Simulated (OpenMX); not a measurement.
MnAu:

```
CELL_PARAMETERS angstrom
3.20776 0.00000 0.00000
0.00000 3.20776 0.00000
0.00000 0.00000 3.20776
ATOMIC_POSITIONS crystal
Au 0.00000 0.00000 0.00000
Mn 0.50000 0.50000 0.50000
```

The cell comes from a database or a generator and needn't be the stable form of this composition.

| Item | Value |
| --- | --- |
| Program | OpenMX 3.8.5 |
| Task | single point |
| Functional | PBE |
| Potentials or basis | OpenMX 2013 PBE set, Au7.0-s3p2d2f1, Mn6.0-s3p2d2, grid cutoff 400 Ry |
| k mesh | 9 × 9 × 9 |
| Occupations | fermi-dirac, width 0.05 eV |
| Spin | collinear spin, ferromagnetic start |
| Starting moments | [0.0, 4.0] μB |

On this cell: pressure 2.3 GPa; largest force zero by symmetry; net moment 4.18 μB per cell; site moments Au -0.06; Mn +4.24 μB; band gap on the k mesh none (metal or under the smearing width).

The same run follows on a disturbed copy (atoms moved at random, drawn with an rms of 0.05 Å):

```xyz
2
Lattice="3.2078 0.0000 0.0000 0.0000 3.2078 0.0000 0.0000 0.0000 3.2078" Properties=species:S:1:pos:R:3 pbc="T T T"
Au   -0.0021   -0.0116   -0.0691
Mn    1.6053    1.6502    1.5995
```

Q: What changes?

A: The energy (extrapolated to zero smearing) moves by +9.1 meV/atom; pressure 2.8 GPa; largest force 0.417 eV/Å; net moment 4.18 μB per cell; site moments Au -0.06; Mn +4.24 μB; band gap on the k mesh none (metal or under the smearing width).

Forces on the atoms (eV/Å):
```
Au   0.020  0.278  0.310
Mn  -0.005 -0.273 -0.302
```

Caveats: the basis of atomic orbitals isn't converged, which shifts pressures, moduli and gaps.

Time and hardware: of two timed runs behind this (PBE single point; inputs of 2 atoms), the shorter took 6.3 min of wall time and the longer 6.4 min, on one thread of Intel Xeon Platinum 8488C (Sapphire Rapids). Launch command: `openmx MnAu.dat -nt 1 > MnAu.std`. The hosts were shared with other jobs, which can slow a run.
